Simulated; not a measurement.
Input and command of a calculation (plane waves; scalar-relativistic PAW potentials unless the input names others):

```yaml
crystal:
  lattice:
    - [4.8615851677, 0.0, 0.0]
    - [0.0, 4.8615851677, 0.0]
    - [0.0, 0.0, 5.2505119811]
  atoms:
    - { symbol: Si, position: [0.0, 0.0, 0.0] }
    - { symbol: Si, position: [0.5, 0.5, 0.5] }
    - { symbol: Mo, position: [0.25, 0.0, 0.5] }
    - { symbol: Mo, position: [0.5, 0.75, 0.0] }
    - { symbol: Mo, position: [0.75, 0.0, 0.5] }
    - { symbol: Mo, position: [0.5, 0.25, 0.0] }
    - { symbol: Mo, position: [0.0, 0.5, 0.75] }
    - { symbol: Mo, position: [0.0, 0.5, 0.25] }
basis:
  ecutwfc: 420
kpoints:
  mp_grid: { grid: [1, 1, 1] }
hamiltonian:
  xc: pbesol
scf:
  occupations: { method: gaussian, width: 0.15 }
  max_iter: 75
output:
  forces: true
  eigenvalues: true
  stress: true
```

```bash
dft run input.yaml --threads 2 --pin off --max-ram 5120MiB --backend cpu --events-out ev --progress --plain --runs-dir out
```

Abridged log:
```
Pseudopotentials: kind: paw
Pseudopotential: Si, paw, valence charge 4, recommended cutoff 420 eV (normal)
Pseudopotential: Mo, paw, valence charge 14, recommended cutoff 420 eV (normal)
Functional definition: PBEsol
Crystal: 8 atoms, lattice volume = 124.096 Å³
Basis set: ecut = 420 eV, 2437 PW (Γ), exchange–correlation on 72×72×72 points (8 copies of the dense FFT grid, shifted against one another)
Bands: 56, of which v1, the nominal top of the filled ones, is band 46 counted from 1 (45 counted from 0)
Symmetry: 16 space group operations
Space group: P42/mmc (ITA 131), of the structure as read, at distance tolerance 5.0e-5 Å
k-points: 1
Initial density: superposition of atomic densities (neutral atoms: chi_scale 0, normalization atom), corrected by the library's trained network
Initial wavefunctions: pseudopotential atomic-orbital guess
Functional: x = pbesol(κ = 0.804, μ = 0.12345679), c = pbesol(β = 0.046)
SCF iter   1: F=—  HF=-30633.517712 eV  |F-HF|=—  |Δ(HF+E_count)|=         —  Δρ=3.05e-2  dr2=1.05e0  ethr=1.77e-3  ⟨swp⟩=5.0  Hψ=188  notcnv=0
SCF iter   2: F=—  HF=-30633.247504 eV  |F-HF|=—  |Δ(HF+E_count)|=   2.70e-1  Δρ=1.51e-2  dr2=2.85e-1  ethr=1.14e-3  ⟨swp⟩=2.0  Hψ=68  notcnv=0
SCF iter   3: F=—  HF=-30633.173322 eV  |F-HF|=—  |Δ(HF+E_count)|=   7.42e-2  Δρ=7.05e-3  dr2=6.56e-2  ethr=3.09e-4  ⟨swp⟩=2.0  Hψ=77  notcnv=0
SCF iter   4: F=—  HF=-30633.165731 eV  |F-HF|=—  |Δ(HF+E_count)|=   7.59e-3  Δρ=2.36e-3  dr2=9.11e-3  ethr=7.13e-5  ⟨swp⟩=2.0  Hψ=63  notcnv=0
SCF iter   5: F=—  HF=-30633.164835 eV  |F-HF|=—  |Δ(HF+E_count)|=   8.96e-4  Δρ=1.22e-3  dr2=2.70e-3  ethr=9.90e-6  ⟨swp⟩=1.0  Hψ=55  notcnv=0
SCF iter   6: F=—  HF=-30633.164510 eV  |F-HF|=—  |Δ(HF+E_count)|=   3.25e-4  Δρ=4.69e-4  dr2=3.97e-4  ethr=2.93e-6  ⟨swp⟩=1.0  Hψ=55  notcnv=0
SCF iter   7: F=—  HF=-30633.164466 eV  |F-HF|=—  |Δ(HF+E_count)|=   4.36e-5  Δρ=8.76e-5  dr2=1.31e-5  ethr=4.31e-7  ⟨swp⟩=2.0  Hψ=57  notcnv=0
SCF iter   8: F=—  HF=-30633.164508 eV  |F-HF|=—  |Δ(HF+E_count)|=   4.17e-5  Δρ=5.86e-6  dr2=6.52e-8  ethr=1.09e-10  ⟨swp⟩=9.0  Hψ=252  notcnv=0
SCF iter   9: F=-30633.164508 eV  HF=-30633.164508 eV  |F-HF|=4.76e-9  |Δ(HF+E_count)|=   1.33e-8  Δρ=1.55e-6  dr2=5.56e-9  ethr=7.09e-11  ⟨swp⟩=2.0  Hψ=193  notcnv=0
SCF 1 converged in 9 iterations: F = -30633.164508 eV  dr2 = 5.56e-9
SCF converged after 9 iterations
Free energy (F): -30633.164508 eV
Harris-Foulkes:  -30633.164508 eV  (|F-HF|=4.76e-9)
Internal energy: -30632.944176 eV  (E = F + TS)
E sigma→0 (E₀):  -30633.054342 eV
Entropy (-TS):   -0.220331 eV (-27.541 meV/atom)
Fermi energy:    19.670787 eV
--- Forces (eV/Å), atoms counted from 1 ---
  atom   1  Si     0.00000000     0.00000000     0.00000000
  atom   2  Si     0.00000000     0.00000000     0.00000000
  atom   3  Mo     1.13195835     0.00000000     0.00000000
  atom   4  Mo     0.00000000     1.13195835     0.00000000
  atom   5  Mo    -1.13195835     0.00000000     0.00000000
  atom   6  Mo     0.00000000    -1.13195835     0.00000000
  atom   7  Mo     0.00000000     0.00000000     0.00000000
  atom   8  Mo     0.00000000     0.00000000     0.00000000
--- Stress (GPa, compression-positive) ---
      -23.304605       0.000000       0.000000
        0.000000     -23.304605       0.000000
        0.000000       0.000000     -17.591170
  P = ⅓ Tr σ = -21.4001 GPa (-214.001 kbar)
```

**Question.** What is wrong with this input?

**Answer.** The fault is one k-point for a small cell (kpoints.mp_grid.grid: [8, 8, 8] → [1, 1, 1], the first being the value of the sound run). Setting it back cures it. The run converged all the same, with an energy at zero smearing 401 meV/atom below the reference's, pressure -21.40 GPa, largest force 1.132 eV/Å, no gap on the mesh, so convergence alone doesn't show that an input is right. A reference run from the same start on usual settings converged with pressure -15.90 GPa, largest force 0.112 eV/Å, no gap on the mesh.

The run took 4.7 s on 2 threads of AMD EPYC (Zen 3), with other jobs on the host, peak memory 0.32 GiB.